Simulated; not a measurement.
Crystal: ThTi2O6.

```xyz
9
Lattice="4.9110 -1.9120 0.0000 4.9110 1.9120 0.0000 -3.3939 0.0000 6.1633" Properties=species:S:1:pos:R:3 pbc="T T T"
Th    0.0000    0.0000    0.0000
Ti   -0.3067    0.0000    3.7319
Ti    6.7348    0.0000    2.4314
O     0.3426    0.0000    5.4422
O     6.0854    0.0000    0.7211
O    -2.0729    0.0000    4.2280
O     8.5009    0.0000    1.9353
O     4.8960    0.0000    3.6302
O     1.5321    0.0000    2.5331
```

```yaml
Program: an electronic-structure code
Task: single point
Functional: PBE
Potentials_or_basis: built-in PAW
Cutoff: "420 eV (not typed: the program's choice for these potentials)"
k_mesh: 8 × 8 × 5
Occupations: fermi-dirac, width 0.05 eV
Spin: no spin polarisation
```

On this cell: pressure 4.5 GPa; largest force 1.495 eV/Å; band gap on the k mesh 3.18 eV, indirect (least direct gap 3.34 eV).

The same run follows on a disturbed copy (atoms moved at random, drawn with an rms of 0.05 Å):

```
Th Ti O
1.0
     4.91100   -1.91200    0.00000
     4.91100    1.91200    0.00000
    -3.39392    0.00000    6.16333
Th Ti O
1 2 6
Direct
  0.99667 0.99632 0.99662
  0.18488 0.17866 0.61487
  0.81968 0.82270 0.40418
  0.33755 0.34203 0.88324
  0.66400 0.65753 0.12382
  0.03576 0.00682 0.68123
  0.97294 0.97604 0.30969
  0.68975 0.70510 0.58731
  0.31587 0.28563 0.41209
```

Question: What changes?

Answer: The energy moves by +34.1 meV/atom; pressure 5.2 GPa; largest force 3.141 eV/Å; band gap on the k mesh 3.02 eV, indirect (least direct gap 3.12 eV).

Forces on the atoms (eV/Å):
```
Th   0.338 -0.009  1.347
Ti  -1.563  0.074 -2.724
Ti   1.650 -0.159 -0.592
O    0.829  0.041  1.682
O   -1.067 -0.173 -1.506
O   -0.623  0.064  1.594
O    0.475  0.016 -0.669
O    1.455 -0.713  0.147
O   -1.493  0.859  0.722
```

Stress tensor (GPa, compression positive):
```
-0.62  0.58  4.62
 0.58  7.98  0.34
 4.62  0.34  8.11
```

Caveats: odd divisions of the mesh miss points on the zone boundary, where band edges often lie, so the gap on the mesh can be too wide; spin-orbit coupling is left out, which moves the levels of the heavy elements; forces of over 1 eV/Å show positions far from the minimum, so gaps and moduli don't describe the material at rest (some runs).

A k mesh can miss the band edges.

Run times: of two timed runs behind this (PBE single point; inputs of 9 atoms), the shorter needed 13 s of wall time and the longer 33 s, on 4 threads of Arm Neoverse V1. Launch command: `dft run input.yaml --threads 4 --pin off --max-ram 10240MiB --backend cpu --events-out ev --progress --plain --runs-dir out`. The hosts were shared with other jobs. The program was a development build.
